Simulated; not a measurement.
Crystal: EuFe2As2.

```
CELL_PARAMETERS angstrom
-1.95310 1.95310 6.06235
1.95310 -1.95310 6.06235
1.95310 1.95310 -6.06235
ATOMIC_POSITIONS crystal
Eu 0.00000 0.00000 0.00000
As 0.63750 0.63750 0.00000
As 0.36250 0.36250 0.00000
Fe 0.75000 0.25000 0.50000
Fe 0.25000 0.75000 0.50000
```

Base run:

```yaml
Program: an electronic-structure code
Functional: r2SCAN
Potentials_or_basis: built-in PAW
Cutoff: 500 eV
Density_cutoff: 2000 eV
k_mesh: 10 × 10 × 10
Occupations: fermi-dirac, width 0.05 eV
Spin: collinear spin, ferromagnetic start
Starting_moments: "[7.0, 0.0, 0.0, 3.0, 3.0] μB"
```

Its results: band gap on the k mesh none (metal or under the smearing width); pressure 1.6 GPa; net moment 12.38 μB per cell; site moments Eu +6.83; As -0.05; Fe +2.67 μB; largest force 1.241 eV/Å.

The run is repeated on the same cell with these changes: functional from r2SCAN to PBEsol; cutoff from 500 eV to 420 eV; density cutoff from 2000 eV to 1680 eV. What comes out?

Band gap on the k mesh none (metal or under the smearing width); pressure -10.9 GPa; net moment 8.35 μB per cell; site moments Eu +6.77; As -0.05; Fe +0.72 μB; largest force 0.967 eV/Å.

Caveats: spin-orbit coupling is left out, which moves the levels of the heavy elements; without U or exact exchange the f levels are misplaced, which can close gaps and shift moments and volumes; only a ferromagnetic start was run, and an antiferromagnetic order may lie lower in energy; the PAW data sets come from PBE, with cores solved anew for the run's functional, which leaves a small shift of forces and pressure; the magnetic or orbital state may not be the lowest (some runs); forces of over 1 eV/Å show positions far from the minimum, so gaps and moduli don't describe the material at rest (some runs).

Not every run made on this cell is shown here.

Wall time of the runs with 5 atoms in the input: r2SCAN band structure, 89 s on 2 threads of AMD EPYC 9R45 (Zen 5); PBEsol band structure, 3.2 min on 2 threads of Intel Xeon Platinum 8259CL (Skylake/Cascade Lake). Launch command: `dft run input.yaml --threads 2 --pin off --max-ram 5632MiB --backend cpu --events-out ev --progress --plain --runs-dir out`. This isn't a like-for-like benchmark. The hosts were shared with other jobs. The program was a development build.
